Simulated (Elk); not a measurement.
# HfB2 (P6/mmm) in Elk: notebook, part 4 of 5

Elk 11.2.3 (patched build). The steps go on from the part before.

## (5) Bands dos, PBE (strained along z by 0.02)

Input file elk.in:

```
tasks
  0
  21
  10
  33
  43
  53

xctype
  20

rgkmax
  8.0

gmaxvr
  14.0

lmaxapw
  10

lmaxo
  10

nrmtscf
  1.5

nempty
  8

epspot
  1e-06

epsengy
  1e-05

maxscl
  120

stype
  3

swidth
  0.001837466

wplot
  200 100 1
  -0.6 0.5

plot1d
  8 80
  0.0 0.0 0.0
  0.5 0.0 0.0
  0.3333333333 0.3333333333 0.0
  0.0 0.0 0.0
  0.0 0.0 0.5
  0.5 0.0 0.5
  0.3333333333 0.3333333333 0.5
  0.0 0.0 0.5

plot3d
  0 0 0
  1 0 0
  0 1 0
  0 0 1
  16 16 18

tshift
  .false.

sppath
  './'

avec
  5.93374003132 0.00000000000 0.00000000000
  -2.96687001566 5.13876960661 0.00000000000
  0.00000000000 0.00000000000 6.70777185197

atoms
  2
  'Hf.in'
  1
  0.0000000000 0.0000000000 0.0000000000   0.000 0.000 0.000
  'B.in'
  2
  0.6666666667 0.3333333333 0.5000000000   0.000 0.000 0.000
  0.3333333333 0.6666666667 0.5000000000   0.000 0.000 0.000

ngridk
  8 8 6
```

Input file Hf.in:

```
 'Hf'                                       : spsymb
 'hafnium'                                  : spname
  -72.0000                                  : spzn
   325367.3659                              : spmass
  0.235702E-06    2.4300    52.7922    700    : rminsp, rmt, rmaxsp, nrmt
  21                                        : nstsp
   1   0   1   2.00000  T                   : nsp, lsp, ksp, occsp, spcore
   2   0   1   2.00000  T
   2   1   1   2.00000  T
   2   1   2   4.00000  T
   3   0   1   2.00000  T
   3   1   1   2.00000  T
   3   1   2   4.00000  T
   3   2   2   4.00000  T
   3   2   3   6.00000  T
   4   0   1   2.00000  T
   4   1   1   2.00000  T
   4   1   2   4.00000  T
   4   2   2   4.00000  T
   4   2   3   6.00000  T
   4   3   3   6.00000  F
   4   3   4   8.00000  F
   5   0   1   2.00000  F
   5   1   1   2.00000  F
   5   1   2   4.00000  F
   5   2   2   2.00000  F
   6   0   1   2.00000  F
   1                                        : apword
    0.1500   0  F                           : apwe0, apwdm, apwve
   0                                        : nlx
   7                                        : nlorb
   0   2                                    : lorbl, lorbord
    0.1500   0  F                           : lorbe0, lorbdm, lorbve
    0.1500   1  F
   1   2                                    : lorbl, lorbord
    0.1500   0  F                           : lorbe0, lorbdm, lorbve
    0.1500   1  F
   2   2                                    : lorbl, lorbord
    0.1500   0  F                           : lorbe0, lorbdm, lorbve
    0.1500   1  F
   3   2                                    : lorbl, lorbord
    0.1500   0  F                           : lorbe0, lorbdm, lorbve
    0.1500   1  F
   3   2                                    : lorbl, lorbord
    0.1500   0  F                           : lorbe0, lorbdm, lorbve
   -0.5852   0  T
   0   2                                    : lorbl, lorbord
    0.1500   0  F                           : lorbe0, lorbdm, lorbve
   -2.4529   0  T
   1   2                                    : lorbl, lorbord
    0.1500   0  F                           : lorbe0, lorbdm, lorbve
   -1.2221   0  T
```

Input file B.in:

```
 'B'                                        : spsymb
 'boron'                                    : spname
  -5.00000                                  : spzn
   19707.24742                              : spmass
  0.894427E-06    1.5600    45.4840    300    : rminsp, rmt, rmaxsp, nrmt
   3                                        : nstsp
   1   0   1   2.00000  T                   : nsp, lsp, ksp, occsp, spcore
   2   0   1   2.00000  F
   2   1   1   1.00000  F
   1                                        : apword
    0.1500   0  F                           : apwe0, apwdm, apwve
   0                                        : nlx
   2                                        : nlorb
   0   2                                    : lorbl, lorbord
    0.1500   0  F                           : lorbe0, lorbdm, lorbve
    0.1500   1  F
   1   2                                    : lorbl, lorbord
    0.1500   0  F                           : lorbe0, lorbdm, lorbve
    0.1500   1  F
```

Potentials or basis: APW+lo.

Launch:

```bash
$ OMP_NUM_THREADS=4 elk
```

INFO.OUT:

```text
┌─────────────────────────┐
│ Elk code version 11.2.3 │
└─────────────────────────┘

All units are atomic (Hartree, Bohr, etc.)

┌─────────────────────────────────────────────────┐
│ Ground-state run starting from atomic densities │
└─────────────────────────────────────────────────┘

Lattice vectors :
   5.933740031       0.000000000       0.000000000
  -2.966870016       5.138769607       0.000000000
   0.000000000       0.000000000       6.707771852

Reciprocal lattice vectors :
   1.058891235      0.6113511393      -0.000000000
   0.000000000       1.222702279       0.000000000
   0.000000000      -0.000000000      0.9367022978

Unit cell volume      :    204.5342039
Brillouin zone volume :    1.212756638

Muffin-tin inner radius fraction :   0.1000000000E-01

Nuclei treated as point charges

Species : 1 (Hf)
 parameters loaded from : Hf.in
 name : hafnium
 nuclear charge    :   -72.00000000
 electronic charge :    72.00000000
 atomic mass :    325367.3659
 muffin-tin radius :    2.430000000
 number of radial points in muffin-tin :   1049
 inner part over the whole radius :   0.9928071138E-02
 number on inner part of muffin-tin    :    757
 approximate nuclear radius :   0.1000320365E-03
 number of mesh points to nuclear radius :    410
 atomic positions (lattice), magnetic fields (Cartesian) :
  1 :   0.00000000  0.00000000  0.00000000    0.00000000  0.00000000  0.00000000

Species : 2 (B)
 parameters loaded from : B.in
 name : boron
 nuclear charge    :   -5.000000000
 electronic charge :    5.000000000
 atomic mass :    19707.24742
 muffin-tin radius :    1.560000000
 number of radial points in muffin-tin :    449
 inner part over the whole radius :   0.9873652221E-02
 number on inner part of muffin-tin    :    309
 approximate nuclear radius :   0.4534157419E-04
 number of mesh points to nuclear radius :    132
 atomic positions (lattice), magnetic fields (Cartesian) :
  1 :  -0.33333333  0.33333333  0.50000000    0.00000000  0.00000000  0.00000000
  2 :   0.33333333 -0.33333333  0.50000000    0.00000000  0.00000000  0.00000000

Total number of atoms per unit cell :    3
Total muffin-tin volume :    91.90934140
 ratio of muffin-tin to unit cell volume :   0.4493592742

Spin treatment :
 spin-unpolarised

Number of Bravais lattice symmetries :   24
Number of crystal symmetries         :   24
Crystal has inversion symmetry
Real symmetric eigensolver will be used

k-point grid :      8     8     6
k-point offset :    0.000000000       0.000000000       0.000000000
k-point set is reduced with full crystal symmetry group
Total number of k-points :       40

Muffin-tin radius times maximum |G+k| :    8.000000000
 using average radius
Maximum |G+k| for APW functions       :    4.324324324
Maximum (1/2)|G+k|²                   :    9.349890431
Maximum |G| for potential and density :    14.00000000
Constant for pseudocharge density :    9
 order of it for each species :   16  16
 order of it for pair densities of each species (exact exchange by exxq0 0: 20) :   16   9
Radial integration step length :    1

G-vector grid sizes :     27    27    30
Number of G-vectors :     9419

Maximum angular momentum used for
 APW functions            :   10
 outer part of muffin-tin :   10
 inner part of muffin-tin :    2

Total nuclear charge    :   -82.00000000
Total core charge       :    50.00000000
Total valence charge    :    32.00000000
Total excess charge     :    0.000000000
Total electronic charge :    82.00000000

Effective Wigner radius, rₛ :   0.8413069843

Number of empty states         :     24
Total number of valence states :     41
Total number of core states    :     50

Third-order local-orbitals added for an l without core states : T
Total number of local-orbitals :     48

Exchange-correlation functional :     20     0     0
 Perdew-Burke-Ernzerhof, Phys. Rev. Lett. 77, 3865 (1996)
 gradient requirement :    1
 generalised gradient approximation (GGA)

Smearing type :    3
 Fermi-Dirac
Smearing width :   0.1837466000E-02
Effective electronic temperature (K) :    580.2258717

Mixing type :    3
 Broyden mixing, J. Phys. A: Math. Gen. 17, L317 (1984)

Kohn-Sham potential initialised from atomic data

┌──────────────────────────────┐
│ Self-consistent loop started │
└──────────────────────────────┘

┌─────────────────┐
│ Loop number : 1 │
└─────────────────┘

Energies :
 Fermi                       :     0.36156075637279
 sum of occupied eigenvalues :     -9248.0454259288
 electron kinetic            :      16931.029802088
 core electron kinetic       :      16393.313374925
 Coulomb                     :     -31761.664076169
 Coulomb potential           :     -25780.028615472
 nuclear-nuclear             :     -1349.1061419996
 electron-nuclear            :     -35066.832287439
 Madelung                    :     -18871.649768433
 xc potential                :     -399.04661254533
 exchange                    :     -313.14646787008
 correlation                 :     -4.7031023633371
 electron entropic           :    -0.94328537881807E-04
 total energy                :     -15148.483938642

Density of states at Fermi energy :    8.817938462
 (states/Hartree/unit cell)
[... 6 lines left out ...]
Charges :
 core                        :    50.00000000
 valence                     :    32.00000000
 interstitial                :    5.448282982
 muffin-tins (core leakage)
  species : 1 (Hf)
   atom 1                    :    69.17677882     (  0.5059868194E-05)
  species : 2 (B)
   atom 1                    :    3.687469097     (  0.3585860062E-03)
   atom 2                    :    3.687469097     (  0.3585860062E-03)
 total in muffin-tins        :    76.55171702
 total calculated charge     :    81.99927678
 total charge                :    82.00000000
 error                       :   0.7232221136E-03

┌─────────────────┐
│ Loop number : 2 │
└─────────────────┘

Energies :
 Fermi                       :     0.36257797377688
 sum of occupied eigenvalues :     -9248.1826368043
 electron kinetic            :      16928.649858973
 core electron kinetic       :      16391.322300460
 Coulomb                     :     -31761.941045814
 Coulomb potential           :     -25779.685212062
 nuclear-nuclear             :     -1349.1061419996
 electron-nuclear            :     -35067.728716005
 Madelung                    :     -18872.098439783
 xc potential                :     -397.14728371508
 exchange                    :     -313.15851694577
 correlation                 :     -4.7035111894494
 electron entropic           :    -0.93620888163943E-04
 total energy                :     -15151.153308598

Density of states at Fermi energy :    8.719611341
 (states/Hartree/unit cell)
[... 6 lines left out ...]
Charges :
 core                        :    50.00000000
 valence                     :    32.00000000
 interstitial                :    5.447980664
 muffin-tins (core leakage)
  species : 1 (Hf)
   atom 1                    :    69.18711420     (  0.5046433394E-05)
  species : 2 (B)
   atom 1                    :    3.682452570     (  0.3587602566E-03)
   atom 2                    :    3.682452570     (  0.3587602566E-03)
 total in muffin-tins        :    76.55201934
 total calculated charge     :    81.99927645
 total charge                :    82.00000000
 error                       :   0.7235472145E-03

RMS change in Kohn-Sham potential (target) :    3.001575375     (  0.1000000000E-05)
Absolute change in total energy (target)   :    2.669369955     (  0.1000000000E-04)

[... 14 loops left out; their totals and residuals stand in TOTENERGY.OUT and RMSDVS.OUT ...]

┌──────────────────┐
│ Loop number : 17 │
└──────────────────┘

Energies :
 Fermi                       :     0.49201766329535
 sum of occupied eigenvalues :     -9244.0761087782
 electron kinetic            :      16938.479755683
 core electron kinetic       :      16393.282037479
 Coulomb                     :     -31767.955885448
 Coulomb potential           :     -25766.532247102
 nuclear-nuclear             :     -1349.1061419996
 electron-nuclear            :     -35092.904740076
 Madelung                    :     -18884.689761897
 xc potential                :     -416.02361735869
 exchange                    :     -313.45071651300
 correlation                 :     -4.7185583453553
 electron entropic           :    -0.80333861516590E-04
 total energy                :     -15147.645484957

Density of states at Fermi energy :    7.270435558
 (states/Hartree/unit cell)
[... 6 lines left out ...]
Charges :
 core                        :    50.00000000
 valence                     :    32.00000000
 interstitial                :    5.398670858
 muffin-tins (core leakage)
  species : 1 (Hf)
   atom 1                    :    69.66887751     (  0.4688608286E-05)
  species : 2 (B)
   atom 1                    :    3.466225817     (  0.3594953914E-03)
   atom 2                    :    3.466225817     (  0.3594953914E-03)
 total in muffin-tins        :    76.60132914
 total calculated charge     :    81.99927590
 total charge                :    82.00000000
 error                       :   0.7240995231E-03

RMS change in Kohn-Sham potential (target) :   0.5305726673E-07 (  0.1000000000E-05)
Absolute change in total energy (target)   :   0.5661728210E-05 (  0.1000000000E-04)

Convergence targets achieved

┌──────────────────┐
│ Loop number : 18 │
└──────────────────┘

Energies :
 Fermi                       :     0.49201767171801
 sum of occupied eigenvalues :     -9244.0761085860
 electron kinetic            :      16938.479756536
 core electron kinetic       :      16393.282038003
 Coulomb                     :     -31767.955886465
 Coulomb potential           :     -25766.532247522
 nuclear-nuclear             :     -1349.1061419996
 electron-nuclear            :     -35092.904741649
 Madelung                    :     -18884.689762704
 xc potential                :     -416.02361760009
 exchange                    :     -313.45071653350
 correlation                 :     -4.7185583449936
 electron entropic           :    -0.80333858592098E-04
 total energy                :     -15147.645485141

Density of states at Fermi energy :    7.270435301
 (states/Hartree/unit cell)
[... 6 lines left out ...]
Charges :
 core                        :    50.00000000
 valence                     :    32.00000000
 interstitial                :    5.398670856
 muffin-tins (core leakage)
  species : 1 (Hf)
   atom 1                    :    69.66887751     (  0.4688607518E-05)
  species : 2 (B)
   atom 1                    :    3.466225817     (  0.3594953891E-03)
   atom 2                    :    3.466225817     (  0.3594953891E-03)
 total in muffin-tins        :    76.60132914
 total calculated charge     :    81.99927590
 total charge                :    82.00000000
 error                       :   0.7240995175E-03

┌──────────────────────────────┐
│ Self-consistent loop stopped │
└──────────────────────────────┘

Warning : core states of species 2 leak from the muffin-tin :   0.3594953891E-03

Wrote STATE.OUT
```

Run time: 68 s. Hardware: 4 threads of Arm Neoverse N1, shared host; peak memory 0.32 GiB.

Results:

- Free energy: -412188.4320 eV
- Band gap along the path: none (metal or under the smearing width)
- Density of states at the Fermi level: 0.27 states/eV per cell

Levels at the corners of the path, in eV from the Fermi level:
| point | band 14 | band 15 | band 16 | band 17 | band 18 | band 19 |
| --- | --- | --- | --- | --- | --- | --- |
| Γ | -3.04 | -2.85 | -2.85 | 3.84 | 3.84 | 4.27 |
| M | -4.31 | -3.46 | -2.92 | 1.93 | 2.54 | 5.27 |
| K | -7.76 | -2.76 | -2.76 | 1.56 | 1.56 | 3.46 |
| Γ | -3.04 | -2.85 | -2.85 | 3.84 | 3.84 | 4.27 |
| A | -1.19 | -1.19 | 0.39 | 0.39 | 0.87 | 0.87 |
| L | -4.94 | -4.76 | -2.80 | 3.67 | 3.92 | 6.14 |
| H | -5.66 | -3.23 | -3.23 | 3.98 | 5.33 | 6.58 |
| A | -1.19 | -1.19 | 0.39 | 0.39 | 0.87 | 0.87 |

States per cell in windows of 1 eV (zero at the Fermi level; states under -8 eV left out):
| from (eV) | total | Hf1_d | B2_p | B3_p | B2_s | B3_s | Hf1_s |
| --- | --- | --- | --- | --- | --- | --- | --- |
| -8.0 | 0.70 | 0.05 | 0.06 | 0.06 | 0.06 | 0.06 | 0.02 |
| -7.0 | 0.76 | 0.06 | 0.08 | 0.08 | 0.03 | 0.03 | 0.04 |
| -6.0 | 0.88 | 0.08 | 0.12 | 0.12 | 0.02 | 0.02 | 0.03 |
| -5.0 | 1.50 | 0.20 | 0.20 | 0.20 | 0.02 | 0.02 | 0.03 |
| -4.0 | 1.75 | 0.28 | 0.24 | 0.24 | 0.01 | 0.01 | 0.01 |
| -3.0 | 1.09 | 0.31 | 0.10 | 0.10 | 0.00 | 0.00 | 0.00 |
| -2.0 | 0.74 | 0.29 | 0.04 | 0.04 | 0.00 | 0.00 | 0.00 |
| -1.0 | 0.13 | 0.06 | 0.01 | 0.01 | 0.00 | 0.00 | 0.00 |
| 0.0 | 0.35 | 0.14 | 0.03 | 0.03 | 0.00 | 0.00 | 0.00 |
| 1.0 | 1.17 | 0.46 | 0.08 | 0.08 | 0.01 | 0.01 | 0.01 |
| 2.0 | 1.25 | 0.62 | 0.06 | 0.06 | 0.01 | 0.01 | 0.01 |
| 3.0 | 1.23 | 0.63 | 0.06 | 0.06 | 0.01 | 0.01 | 0.02 |
| 4.0 | 1.89 | 0.95 | 0.08 | 0.08 | 0.04 | 0.04 | 0.04 |
| 5.0 | 1.51 | 0.76 | 0.07 | 0.07 | 0.04 | 0.04 | 0.04 |
| 6.0 | 1.81 | 0.67 | 0.13 | 0.13 | 0.07 | 0.07 | 0.06 |
| 7.0 | 1.61 | 0.52 | 0.14 | 0.14 | 0.07 | 0.07 | 0.06 |

Caveat: this basis is too plain for energies of distortion; spin-orbit coupling is left out, which moves the levels of the heavy elements; some core charge leaks from the spheres.

(Part 4 of 5 ends here.)
